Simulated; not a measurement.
# Computed properties of K3Sb

```yaml
crystal:
  lattice:
    - [0.00000, 4.22756, 4.22756]
    - [4.22756, 0.00000, 4.22756]
    - [4.22756, 4.22756, 0.00000]
  atoms:
    - { symbol: K, position: [0.50000, 0.50000, 0.50000] }
    - { symbol: K, position: [0.75000, 0.75000, 0.75000] }
    - { symbol: K, position: [0.25000, 0.25000, 0.25000] }
    - { symbol: Sb, position: [0.00000, 0.00000, 0.00000] }
```

Atom numbers follow the list: K1, K2, K3, Sb4.

Structure from Materials Project entry mp-10159 (possibly hypothetical), not relaxed further.

No spin–orbit coupling, which matters for the heavy atoms here.

All numbers are computed: DFT, r2SCAN, all-electron LAPW, scalar-relativistic; DFT, r2SCAN, PAW with the program's default frozen-core files, scalar-relativistic.

For LAPW: a Γ-centred 6×6×6 k mesh, Fermi–Dirac smearing of 0.02 eV, basis error target 0.5 meV/atom, no spin polarisation. PAW takes a cutoff of 500 eV at this cell (files made with PBE, cores remade for this functional). The runs share mesh, smearing and spin set-up. Values come from LAPW unless marked.

```yaml
Band_gap: 1.34 eV, direct at Γ
Löwdin_charges_with_0.23_e_of_the_cell_spilling_out_of_the_atomic_basis_so_their_sizes_and_signs_hang_on_that_basis: K1 0.68, K2 0.60, Sb4 -1.65 e
Bader_charges_from_the_PAW_run: K1 +0.73, K2 +0.70, Sb4 -2.13 e
Volume_per_atom: 37.78 Å³
Pressure_at_this_cell: -0.1 kbar
```

Of two timed runs behind this (inputs of 4 atoms), the shorter needed 25 s of wall time and the longer 32 s, on one thread (processor not recorded). The program was a development build.
